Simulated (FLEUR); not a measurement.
## BaO under changes of volume

One of the cells (21.008 Å³/atom); the others are scaled copies at fixed shape and fractional positions:

```
Ba O
1.0
     3.81863    0.00000    0.00000
    -1.90932    3.30703    0.00000
     0.00000    0.00000    6.65420
Ba O
2 2
Cartesian
  1.9093 1.1023 4.9906
  0.0000 2.2047 1.6635
  0.0000 0.0000 0.0000
  0.0000 0.0000 3.3271
```

The cell comes from a database or a generator and needn't be the stable form of this composition.

* Program: FLEUR MaX-R8.1 (later development tree)
* Functional: PBE
* Potentials or basis: all-electron
* Basis: FLAPW
* Kmax: 3.8 1/bohr
* k mesh: 8 × 8 × 4
* Occupations: fermi-dirac, width 0.05 eV
* Spin: no spin polarisation

```csv
volume (Å³/atom),energy over the lowest point (meV/atom),gap on the mesh (eV)
19.747,15.06,2.53
20.168,5.89,2.53
20.588,1.03,2.53
21.008,0.00,2.51
21.428,?,?
21.848,8.10,2.49
22.268,16.50,2.48
```

Task: What does the run at 21.428 Å³/atom give?

Result: Energy over the lowest point 2.48 meV/atom; gap on the mesh 2.50 eV.

Worked out: A Birch-Murnaghan fit of order 3 (a polynomial in V^(-2/3)) to the other rows has its minimum at 20.91 Å³/atom with B0 = V·E''(V) = 68 GPa and B' = 4.2 at fixed shape and positions, which overstates the stiffness. It gives 2.49 meV/atom at 21.428 Å³/atom, against the run's 2.48. A parabola through the other rows of the gap, of slope -0.586 eV per unit of ln V there, gives 2.50 eV, against the run's 2.50.

Energies are extrapolated to zero smearing.

Caveats: spin-orbit coupling is left out, which moves the levels of the heavy elements.

A mesh can miss the band edges.

Run times: 7 timed runs behind this (PBE equation of state; inputs of 4 atoms) took 67 to 96 s of wall time each (median 91 s), on one thread of Arm Neoverse V1. Launch command: `inpgen -f crystal.txt -profile fastHighL; fleur_MPI`. The hosts were shared, so the times are rough.
